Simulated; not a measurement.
CsAu:

```
Au Cs
1.0
     4.25800    0.00000    0.00000
     0.00000    4.25800    0.00000
     0.00000    0.00000    4.25800
Au Cs
1 1
Direct
  0.00000 0.00000 0.00000
  0.50000 0.50000 0.50000
```

Base run:

```yaml
Program: an electronic-structure code
Functional: RPBE
Potentials_or_basis: all-electron LAPW, scalar-relativistic
Cutoff: 124 eV (chosen from the basis error)
Basis_error_allowed: 0.001 eV/atom
k_mesh: 6 × 6 × 6
Occupations: gaussian, width 0.1 eV
Spin: no spin polarisation
```

Its results: band gap on the k mesh 1.09 eV, indirect (least direct gap 1.64 eV); pressure 2.7 GPa.

Problem. The run is repeated on the same cell with these changes: functional from RPBE to PBEsol; occupations from gaussian, width 0.1 eV to gaussian, width 0.02 eV. What comes out?

Solution. Band gap on the k mesh 0.89 eV, indirect (least direct gap 1.53 eV); pressure -0.8 GPa.

Caveats: spin-orbit coupling is left out, which moves the levels of the heavy elements.

A k mesh can miss the band edges.

Wall time of the runs with 2 atoms in the input: RPBE single point, 7.3 s; PBEsol single point, 9.9 s. They ran on one thread of Intel Xeon at 2.7 GHz. The times give a sense of scale, and aren't a controlled comparison. The hosts were shared, and the program was a development build.
